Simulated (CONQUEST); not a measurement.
# AlP (P1) in CONQUEST: convergence with k mesh

Aim: find how far k mesh must go before the results for AlP settle, at PBE. This setting moves, with any that are tied to it; all else stays.

All numbers are computed with CONQUEST 1.3; they aren't measurements. Logs are shortened: lines on timing, memory, paths and dates and some standing lists are left out, and cuts for length are marked.

## Step 1: The cell of the first run

The typed cell holds 4 atoms: a = 3.854 Å, b = 3.854 Å, c = 5.451 Å, α = 90.00°, β = 90.00°, γ = 90.00°.

The cell isn't the ideal one: atoms moved at random.

## Step 2: With k mesh 1 × 1 × 1

Conquest_input reads:

```
IO.Title AlP
IO.Coordinates coords.dat
IO.FractionalAtomicCoords T
IO.Iprint 2
IO.Iprint_init 1
General.NumberOfSpecies 2
General.PseudopotentialType hamann
AtomMove.TypeOfRun static
AtomMove.FullStress T
Grid.GridCutoff 120
DM.SolutionMethod diagon
Diag.MPMesh T
Diag.GammaCentred T
Diag.MPMeshX 1
Diag.MPMeshY 1
Diag.MPMeshZ 1
Diag.kT 0.00183747
minE.SCTolerance 1e-6
SC.MaxIters 100
IO.AtomChargeOutput T
%block ChemicalSpeciesLabel
1 30.970 P
2 26.980 Al
%endblock
```

coords.dat reads:

```
    7.2838341950     0.0000000000     0.0000000000
    0.0000000000     7.2838341950     0.0000000000
    0.0000000000     0.0000000000    10.3008971053
4
  0.4431045000   0.9740875000   0.7617445000 1 T T T
  0.9431045000   0.4740875000   0.2617445000 1 T T T
  0.0387615000   0.9951135000   0.0141935000 2 T T T
  0.5387615000   0.4951135000   0.5141935000 2 T T T
```

Potentials or basis: PseudoDojo NC PBE, DZP, grid cutoff 120 Ha.

The run is started by

```console
$ OMP_NUM_THREADS=1 Conquest
```

Standard output:

```text
Simulation cell dimensions:     7.2838 a0 x     7.2838 a0 x    10.3009 a0

      Atomic coordinates (a0)
         Atom         X         Y         Z  Species
            1    3.2275    7.0951    7.8467        1
            2    6.8694    3.4532    2.6962        1
            3    0.2823    7.2482    0.1462        2
            4    3.9242    3.6063    5.2967        2

         Monkhorst-Pack mesh:   1 x   1 x   1 gamma-centred
        This calculation includes non-local pseudopotentials,
         with a maximum core radius of      8.23709393

    Job title: AlP
    Job to be run: static calculation

[... 5 lines left out ...]
      Using Fermi-Dirac smearing

    Integration grid size:     36 x   36 x   60

    Integration grid spacing:  0.202 a0 x 0.202 a0 x 0.172 a0

    Number of species:  2
    --------------------------------------------------------
    |   #  mass (au)  Charge (e)  SF Rad (a0)  NSF  Label  |
    --------------------------------------------------------
    |   1     30.970       5.000        7.082   13  P      |
    |   2     26.980       3.000        8.498   13  Al     |
    --------------------------------------------------------
          SCF tolerance:                 0.00000100
          SCF iterations:               100

    The functional used will be GGA PBE96

           radial cut-off to be used is taken to be max PAO cut-off radius for this species:    6.725484

           greatest ang. mom. for making density from PAOs:  2

           radial cut-off to be used is taken to be max PAO cut-off radius for this species:    8.237094

           greatest ang. mom. for making density from PAOs:  2
    Minimum blocs/proc is     1215. Maximum blocs/proc is     1215
    set_atom_dens: In set_atomic_density, electrons :      16.000000000000
 matrix_size & matrix_size_padH =           52          52

    Screened ion int: energy:     -12.236333756410 Ha

    new_SC_potl: Starting.  Tolerance:  0.10000E-05

    PulayMixSC: Starting Pulay mixing, A_up =  0.500 A_dn =  0.500
    PulayMixSC: Spin non-polarised calculation.
          Harris-Foulkes Energy            :       -18.164777179213871 Ha
          (TS=0 as O(N) or entropic contribution is negligible)
          DFT Total Energy                 :       -18.014416464584421 Ha
          Total number of electrons        :        16.000000000000114
    PulayMixSC: Pulay iteration     1 residual:              0.11185E-01
          Harris-Foulkes Energy            :       -18.085020481910856 Ha
          GroundState Energy (E-(1/2)TS)   :       -18.087564808336140 Ha
          Free Energy (E-TS)               :       -18.090109134761420 Ha
          DFT Total Energy                 :       -18.070827004891051 Ha
          Total number of electrons        :        16.000024085931226
    PulayMixSC: Pulay iteration     2 residual:              0.50020E-02
          Harris-Foulkes Energy            :       -18.088368256450750 Ha
          GroundState Energy (E-(1/2)TS)   :       -18.089038449401297 Ha
          Free Energy (E-TS)               :       -18.089708642351845 Ha
          DFT Total Energy                 :       -18.083152312429313 Ha
          Total number of electrons        :        16.000034702392753
    PulayMixSC: Pulay iteration     3 residual:              0.31765E-02
          Harris-Foulkes Energy            :       -18.084634381365273 Ha
          GroundState Energy (E-(1/2)TS)   :       -18.086453937910139 Ha
          Free Energy (E-TS)               :       -18.088273494455006 Ha
          DFT Total Energy                 :       -18.084510044736291 Ha
          Total number of electrons        :        16.000040406740101
    PulayMixSC: Pulay iteration     4 residual:              0.69508E-03
          Harris-Foulkes Energy            :       -18.085518154295400 Ha
          GroundState Energy (E-(1/2)TS)   :       -18.086954343542544 Ha
          Free Energy (E-TS)               :       -18.088390532789688 Ha
          DFT Total Energy                 :       -18.085462904690750 Ha
          Total number of electrons        :        16.000041586420330
    PulayMixSC: Pulay iteration     5 residual:              0.37302E-03
          Harris-Foulkes Energy            :       -18.085433983684645 Ha
          GroundState Energy (E-(1/2)TS)   :       -18.086910922510221 Ha
          Free Energy (E-TS)               :       -18.088387861335800 Ha
          DFT Total Energy                 :       -18.085424522657924 Ha
          Total number of electrons        :        16.000042148534785
    PulayMixSC: Pulay iteration     6 residual:              0.15334E-03
          Harris-Foulkes Energy            :       -18.085390012174063 Ha
          GroundState Energy (E-(1/2)TS)   :       -18.086889026301172 Ha
          Free Energy (E-TS)               :       -18.088388040428285 Ha
          DFT Total Energy                 :       -18.085389790979697 Ha
          Total number of electrons        :        16.000042616567207
    PulayMixSC: Pulay iteration     7 residual:              0.37483E-04
          Harris-Foulkes Energy            :       -18.085386247792311 Ha
          GroundState Energy (E-(1/2)TS)   :       -18.086887159836397 Ha
          Free Energy (E-TS)               :       -18.088388071880487 Ha
          DFT Total Energy                 :       -18.085386253812374 Ha
          Total number of electrons        :        16.000043613191060
    PulayMixSC: Pulay iteration     8 residual:              0.88487E-05
          Harris-Foulkes Energy            :       -18.085387819455114 Ha
          GroundState Energy (E-(1/2)TS)   :       -18.086887967610647 Ha
          Free Energy (E-TS)               :       -18.088388115766183 Ha
          DFT Total Energy                 :       -18.085387819350267 Ha
          Total number of electrons        :        16.000043066503203
    PulayMixSC: Pulay iteration     9 residual:              0.86550E-06
    PulayMixSC: Reached SCF tolerance of  0.86550E-06 after      9 iterations
      | Number of electrons      =        16.000043
      |* band energy as 2Tr[K.H] =        -5.571864956746340 Ha
      |  screened ion-ion energy =       -12.236333756410362 Ha
      |  Ha correction           =        -0.668686792846559 Ha
      |  XC correction           =         0.391497653186319 Ha
      | GS Energy as E-(1/2)TS   =       -18.086887967610647 Ha
      | Free Energy as E-TS      =       -18.088388115766183 Ha
      |* Harris-Foulkes energy   =       -18.085387819455114 Ha
      |* DFT total energy        =       -18.085387819350267 Ha
      |  estimated accuracy      =        -0.000000000104848 Ha

    force: Forces on atoms (Ha/a0)
    force:  Atom   X              Y              Z
    force:     1   0.0648961451   0.0110149369  -0.0441885056
    force:     2   0.0648961453   0.0110149368  -0.0441885049
    force:     3  -0.0647590455  -0.0110687847   0.0444878477
    force:     4  -0.0647590454  -0.0110687847   0.0444878478

    force: Maximum force :        0.06489615(Ha/a0) on atom         2 in x direction
    force: Force Residual:        0.07931230 Ha/a0
    force: Total stress:        -35.57902389     0.45940186    12.72625721 GPa
                             0.45940186   -20.13288341    -2.79077704
                            12.72625721    -2.79077704   -13.67313901
    force: Average pressure:     23.12834877 GPa

    force: Finished force
    get_E_and_F: Change in energy during last step of electronic optimisation: -0.15717E-05

    BIBLIOGRAPHY: Please consider citing the following references in the conquest.bib file

    CONQUEST:         Bowler2002pt, Miyazaki2004, Nakata2020
    Basis:            Bowler2019
    DM:               Bowler:2006xr
    Pseudopotentials: Hamann2013, Bowler2019
    XC functional:    Perdew1996
```

Run time: 23 s. Hardware: 1 thread of AMD EPYC 9B14 (Zen 4), shared host; peak memory 0.61 GiB.

What came out:

```
Free energy            : -492.2101 eV
Pressure               : 23.1 GPa
Largest force          : 4.080 eV/Å
Band gap on the k mesh : 0.18 eV
Mulliken charges       : P -0.29; Al +0.29 e
```

## Step 3: With k mesh 2 × 2 × 1

Edit Conquest_input of step 2 so:

```diff
@@ -13,4 +13,4 @@
 Diag.GammaCentred T
-Diag.MPMeshX 1
-Diag.MPMeshY 1
+Diag.MPMeshX 2
+Diag.MPMeshY 2
 Diag.MPMeshZ 1
```

coords.dat is that of step 2.

Potentials or basis: PseudoDojo NC PBE, DZP, grid cutoff 120 Ha.

The run is started by

```console
$ OMP_NUM_THREADS=1 Conquest
```

Wall time 22 s (1 thread of AMD EPYC 9B14 (Zen 4), shared host); peak memory 0.61 GiB.

What came out:

- Free energy: -501.8950 eV
- Pressure: 11.8 GPa
- Largest force: 4.675 eV/Å
- Band gap on the k mesh: 0.32 eV
- Mulliken charges: P -0.48; Al +0.48 e

## Step 4: With k mesh 3 × 3 × 2

Edit Conquest_input of step 3 so:

```diff
@@ -13,5 +13,5 @@
 Diag.GammaCentred T
-Diag.MPMeshX 2
-Diag.MPMeshY 2
-Diag.MPMeshZ 1
+Diag.MPMeshX 3
+Diag.MPMeshY 3
+Diag.MPMeshZ 2
 Diag.kT 0.00183747
```

coords.dat is that of step 3.

The run is started by

```console
$ OMP_NUM_THREADS=1 Conquest
```

Run time: 23 s. Hardware: 1 thread of AMD EPYC 9B14 (Zen 4), shared host; peak memory 0.61 GiB.

Results:

```yaml
Free_energy: -503.1659 eV
Pressure: 9.4 GPa
Largest_force: 4.610 eV/Å
Band_gap_on_the_k_mesh: 0.47 eV
Mulliken_charges: P -0.50; Al +0.50 e
```

## Step 5: With k mesh 4 × 4 × 3

Edit Conquest_input of step 4 so:

```diff
@@ -13,5 +13,5 @@
 Diag.GammaCentred T
-Diag.MPMeshX 3
-Diag.MPMeshY 3
-Diag.MPMeshZ 2
+Diag.MPMeshX 4
+Diag.MPMeshY 4
+Diag.MPMeshZ 3
 Diag.kT 0.00183747
```

coords.dat is that of step 4.

The run is started by

```console
$ OMP_NUM_THREADS=1 Conquest
```

Run time: 26 s. Hardware: 1 thread of AMD EPYC 9B14 (Zen 4), shared host; peak memory 0.61 GiB.

It converged, with:

| Quantity | Value |
| --- | --- |
| Free energy | -503.3722 eV |
| Pressure | 9.0 GPa |
| Largest force | 4.583 eV/Å |
| Band gap on the k mesh | 0.38 eV |
| Mulliken charges | P -0.50; Al +0.50 e |

## Step 6: With k mesh 5 × 5 × 4

Edit Conquest_input of step 5 so:

```diff
@@ -13,5 +13,5 @@
 Diag.GammaCentred T
-Diag.MPMeshX 4
-Diag.MPMeshY 4
-Diag.MPMeshZ 3
+Diag.MPMeshX 5
+Diag.MPMeshY 5
+Diag.MPMeshZ 4
 Diag.kT 0.00183747
```

coords.dat is that of step 5.

Potentials or basis: PseudoDojo NC PBE, DZP, grid cutoff 120 Ha.

The run is started by

```console
$ OMP_NUM_THREADS=1 Conquest
```

Run time: 30 s. Hardware: 1 thread of AMD EPYC 9B14 (Zen 4), shared host; peak memory 0.61 GiB.

Results (log left out):

- Free energy: -503.4257 eV
- Pressure: 8.8 GPa
- Largest force: 4.572 eV/Å
- Band gap on the k mesh: 0.49 eV
- Mulliken charges: P -0.50; Al +0.50 e

## Step 7: With k mesh 6 × 6 × 4

Edit Conquest_input of step 6 so:

```diff
@@ -13,4 +13,4 @@
 Diag.GammaCentred T
-Diag.MPMeshX 5
-Diag.MPMeshY 5
+Diag.MPMeshX 6
+Diag.MPMeshY 6
 Diag.MPMeshZ 4
```

coords.dat is that of step 6.

The run is started by

```console
$ OMP_NUM_THREADS=1 Conquest
```

It took 36 s on 1 thread of AMD EPYC 9B14 (Zen 4), shared host; peak memory 0.61 GiB.

It converged, with:

| Quantity | Value |
| --- | --- |
| Free energy | -503.4410 eV |
| Pressure | 8.8 GPa |
| Largest force | 4.567 eV/Å |
| Band gap on the k mesh | 0.38 eV |
| Mulliken charges | P -0.50; Al +0.50 e |

## Step 8: With k mesh 7 × 7 × 5

Edit Conquest_input of step 7 so:

```diff
@@ -13,5 +13,5 @@
 Diag.GammaCentred T
-Diag.MPMeshX 6
-Diag.MPMeshY 6
-Diag.MPMeshZ 4
+Diag.MPMeshX 7
+Diag.MPMeshY 7
+Diag.MPMeshZ 5
 Diag.kT 0.00183747
```

coords.dat is that of step 7.

The run is started by

```console
$ OMP_NUM_THREADS=1 Conquest
```

Wall time 39 s (1 thread of AMD EPYC 9B14 (Zen 4), shared host); peak memory 0.61 GiB.

Results (log left out):

| Item | Value |
| --- | --- |
| Free energy | -503.4459 eV |
| Pressure | 8.8 GPa |
| Largest force | 4.565 eV/Å |
| Band gap on the k mesh | 0.50 eV |
| Mulliken charges | P -0.49; Al +0.49 e |

## Step 9: With k mesh 9 × 9 × 6

Edit Conquest_input of step 8 so:

```diff
@@ -13,5 +13,5 @@
 Diag.GammaCentred T
-Diag.MPMeshX 7
-Diag.MPMeshY 7
-Diag.MPMeshZ 5
+Diag.MPMeshX 9
+Diag.MPMeshY 9
+Diag.MPMeshZ 6
 Diag.kT 0.00183747
```

coords.dat is that of step 8.

Potentials or basis: PseudoDojo NC PBE, DZP, grid cutoff 120 Ha.

The run is started by

```console
$ OMP_NUM_THREADS=1 Conquest
```

Run time: 62 s. Hardware: 1 thread of AMD EPYC 9B14 (Zen 4), shared host; peak memory 0.61 GiB.

The run converged. Its results:

```yaml
Free_energy: -503.4480 eV
Pressure: 8.8 GPa
Largest_force: 4.564 eV/Å
Band_gap_on_the_k_mesh: 0.46 eV
Mulliken_charges: P -0.49; Al +0.49 e
```

## Step 10: With k mesh 10 × 10 × 7

Edit Conquest_input of step 9 so:

```diff
@@ -13,5 +13,5 @@
 Diag.GammaCentred T
-Diag.MPMeshX 9
-Diag.MPMeshY 9
-Diag.MPMeshZ 6
+Diag.MPMeshX 10
+Diag.MPMeshY 10
+Diag.MPMeshZ 7
 Diag.kT 0.00183747
```

coords.dat is that of step 9.

The run is started by

```console
$ OMP_NUM_THREADS=1 Conquest
```

It took 81 s on 1 thread of AMD EPYC 9B14 (Zen 4), shared host; peak memory 0.61 GiB.

Results (log left out):

```yaml
Free_energy: -503.4482 eV
Pressure: 8.8 GPa
Largest_force: 4.564 eV/Å
Band_gap_on_the_k_mesh: 0.38 eV
Mulliken_charges: P -0.49; Al +0.49 e
```

## Step 11: Summary

| k mesh | energy less the tightest run, at zero smearing (meV/atom) | pressure (GPa) | largest force (eV/Å) | gap on the mesh (eV) | SCF cycles | CPU time (s) | peak memory (GiB) |
| --- | --- | --- | --- | --- | --- | --- | --- |
| 1 × 1 × 1 | 2819.72 | 23.13 | 4.080 | 0.180 | 9 | 23 | 0.61 |
| 2 × 2 × 1 | 389.57 | 11.80 | 4.675 | 0.320 | 7 | 22 | 0.61 |
| 3 × 3 × 2 | 70.63 | 9.40 | 4.610 | 0.470 | 7 | 23 | 0.61 |
| 4 × 4 × 3 | 19.07 | 8.97 | 4.583 | 0.375 | 7 | 26 | 0.61 |
| 5 × 5 × 4 | 5.62 | 8.84 | 4.572 | 0.494 | 7 | 30 | 0.61 |
| 6 × 6 × 4 | 1.82 | 8.80 | 4.567 | 0.383 | 7 | 36 | 0.61 |
| 7 × 7 × 5 | 0.59 | 8.79 | 4.565 | 0.498 | 7 | 39 | 0.61 |
| 9 × 9 × 6 | 0.05 | 8.78 | 4.564 | 0.463 | 7 | 61 | 0.61 |
| 10 × 10 × 7 | 0.00 | 8.78 | 4.564 | 0.384 | 7 | 81 | 0.61 |

Against the tightest run, the energy stays within 1 meV/atom from 7 × 7 × 5 on; the pressure stays within 0.1 GPa from 5 × 5 × 4 on; the largest force stays within 0.005 eV/Å from 6 × 6 × 4 on. Not settled before the last step: the gap on the mesh (to 0.01 eV). Meshes of other sizes hit other points, so gaps and Fermi surfaces needn't settle smoothly. The tightest run that finished is the yardstick and may itself not be fully converged.

Caveats: an odd mesh through Γ misses points on the zone boundary, where band edges often lie; the basis of atomic orbitals isn't converged, which shifts pressures, moduli and gaps.
